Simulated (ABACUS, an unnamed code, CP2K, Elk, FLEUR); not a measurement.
**PbF2: energy against volume and a worked fit**

Symmetry: Fm-3m, No. 225, cubic system. Conventional cell: a = 5.927 Å, b = 5.927 Å, c = 5.927 Å, α = 90.00°, β = 90.00°, γ = 90.00°. Pb (site symmetry m-3m) has 8 F at 2.57 Å as nearest neighbours. F (site symmetry -43m) has 4 Pb at 2.57 Å as nearest neighbours.

The cell was scaled at fixed shape and fractions and run with CP2K, POTENTIAL_UZH Pb GTH-PBE-q4, F GTH-PBE-q7; TZVP-MOLOPT-PBE-GTH basis; PBE, k mesh 8 × 8 × 8 on the cell of 3 atoms, fermi-dirac occupations of 0.05 eV, no spin polarisation, no spin-orbit coupling. Energies are those that the program minimises, any entropy of the smearing included.

| V (Å³/atom) | energy over the lowest row (meV/atom) |
| --- | --- |
| 16.3125 | 49.74 |
| 16.6596 | 31.80 |
| 17.0067 | 18.30 |
| 17.3538 | 8.77 |
| 17.7008 | ? |
| 18.0479 | 0.00 |
| 18.3950 | 0.07 |

Task: Fit the third-order Birch-Murnaghan form, give V0, B0 and B′, and predict the energy left open.

Result: With y = (V0/V)^(2/3), E = E0 + (9 V0 B0/16) [(y - 1)³ B′ + (y - 1)² (6 - 4y)]. Least squares through the rows shown give V0 = 18.2113 Å³/atom, E0 = -0.30 meV, B0 = 65.67 GPa (1 eV/Å³ = 160.218 GPa) and B′ = 4.71, with a largest miss of 0.01 meV. At V = 17.7008 the form with these constants gives 2.80 meV; the run gave 2.79 meV an atom. Other set-ups at this level, from all their volumes (Å³/atom, GPa): ABACUS, PseudoDojo NC SR 0.4.1 PBE standard, plane waves: V0 18.003, B0 66.79; the unnamed code, unnamed-code PAW (earlier soft set): V0 18.007, B0 66.81; Elk, all-electron APW+lo, large basis: V0 18.011, B0 66.25; FLEUR, all-electron, FLAPW: V0 17.985, B0 70.97.

Wall times with 3 atoms in the input, where recorded: PBE equation of state in the unnamed code, 8 s on one thread. The hosts were shared, and the unnamed code was a development build.
